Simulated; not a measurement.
**TlBiTe2: the effect of functional**

The system is TlBiTe2.

```
Bi Tl Te
1.0
     2.26333    1.30673    7.70588
    -2.26333    1.30673    7.70588
     0.00000   -2.61347    7.70588
Bi Tl Te
1 1 2
Cartesian
  0.0000 0.0000 11.5588
  0.0000 0.0000 0.0000
  0.0000 0.0000 5.7794
  0.0000 0.0000 17.3382
```

Alike in all runs:

```yaml
Program: an electronic-structure code
Task: band structure
Potentials_or_basis: all-electron LAPW, scalar-relativistic
Cutoff: 163 eV (chosen from the basis error)
Basis_error_allowed: 0.002 eV/atom
k_mesh: 7 × 7 × 7
Occupations: fermi-dirac, width 0.05 eV
Spin: no spin polarisation
```

| functional | gap on the mesh (eV) | pressure (GPa) | largest force (eV/Å) |
| --- | --- | --- | --- |
| PBE | 0.32 | 0.7 | 0.82 |
| LDA | ? | ? | ? |
| PBEsol | 0.27 | -1.7 | 0.80 |
| r2SCAN | 0.50 | 0.1 | 0.91 |

**Question.** What does the run with functional LDA give?

**Answer.** gap on the mesh 0.26 eV; pressure -3.0 GPa; largest force 0.78 eV/Å.

Caveats: spin-orbit coupling is left out, which as a rule narrows the gap of such compounds by several tenths of an eV; the cell's inner coordinates are idealised or old, which leaves forces on the atoms.

Wall time of the runs with 4 atoms in the input: LDA band structure, 32 s; PBE band structure, 33 s; PBEsol band structure, 34 s; r2SCAN band structure, 35 s. They ran on 2 threads of AMD EPYC 7R43 (Zen 3). This isn't a like-for-like benchmark. The hosts were shared with other jobs. The program was a development build.
